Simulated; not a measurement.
Wanted: the native input for a run.

| Item | Value |
| --- | --- |
| Task | Born charges and dielectric tensor |
| Functional | LDA |
| Potentials or basis | built-in PAW |
| Cutoff | 420 eV (not typed: the program's choice for these potentials) |
| k mesh | 8 × 8 × 8 |
| Occupations | fixed |
| Spin | no spin polarisation |

The system is MgSe.

```
Se Mg
1.0
     0.00000    2.96893    2.96893
     2.96893    0.00000    2.96893
     2.96893    2.96893    0.00000
Se Mg
1 1
Direct
  0.75000 0.75000 0.75000
  0.00000 0.00000 0.00000
```

The cell comes from a database or a generator and needn't be the stable form of this composition.

These files were run (other wordings do the same):

input.yaml

```yaml
crystal:
  lattice:
    - [0.0, 2.9689276942, 2.9689276942]
    - [2.9689276942, 0.0, 2.9689276942]
    - [2.9689276942, 2.9689276942, 0.0]
  atoms:
    - { symbol: Se, position: [0.75, 0.75, 0.75] }
    - { symbol: Mg, position: [0.0, 0.0, 0.0] }
hamiltonian:
  xc: lda
  pseudopotentials: { kind: paw }
kpoints:
  mp_grid: { grid: [8, 8, 8] }
scf:
  occupations: { method: fixed }
output:
  eigenvalues: true
dielectric:
  method: response
```

Potentials or basis: built-in PAW.

Launch:

```bash
$ dft run input.yaml --threads 2 --pin off --max-ram 5632MiB --backend cpu --events-out ev --progress --plain --runs-dir out
```

It gave:

| Property | Result |
| --- | --- |
| Band gap on the k mesh | 2.40 eV, direct |
| Electronic dielectric tensor (diagonal) | 4.81 |
| Born charges (mean of the diagonal) | Se -1.90; Mg +1.90 e |

Wall time 78 s on 2 threads of AMD EPYC (Zen 3), with other jobs on the host, peak memory 0.58 GiB.
